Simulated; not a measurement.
InP: strain energy, fitted

InP, P6_3mc, a = 4.206 Å, c = 6.905 Å. This isn't the usual stable structure of the compound. The program: PBE, PAW, 420 eV, Γ-centred 12×12×6 mesh on 4 atoms, Gaussian smearing 0.02 eV; no spin polarisation. Series: uniaxial strain along a, with b, c and atoms relaxed; x is the strain in per cent. y is the free energy over the unstrained cell, V0 = 26.450 Å³/atom.

| x (%) | y (meV/atom) |
| --- | --- |
| -3.0 | ? |
| -1.5 | 1.62 |
| 0.0 | 0.00 |
| 1.5 | 1.49 |
| 3.0 | 5.86 |

Problem. Fit y = c2 x² + c3 x³ to the other rows, turn c2 into a modulus, and predict the missing energy.

Solution. Least squares on the rows shown. y = 0.6946 x² − 0.01463 x³. In eV per unit strain² c2 is 6.946; this is Young's modulus along the axis (E = ½ Y V0 ε²): 2 × 6.946 × 160.2 / (26.450) = 84 GPa. At x = -3.0 the fit asked for gives 6.65 meV/atom. The run gave 6.58 meV/atom, so the fit is 0.07 meV/atom too high, a small miss on the scale of the series. The form still works here, 33 % of the fitted range beyond its end.

2 further runs of this set didn't finish or converge.

Run times: 10 of the runs behind this (inputs of 4 atoms) took 14 s to 4.2 min of wall time each (median 84 s), on one thread of AMD EPYC 7R43 (Zen 3) or Intel Xeon Platinum 8488C (Sapphire Rapids). The hosts were shared, and the program was a development build.
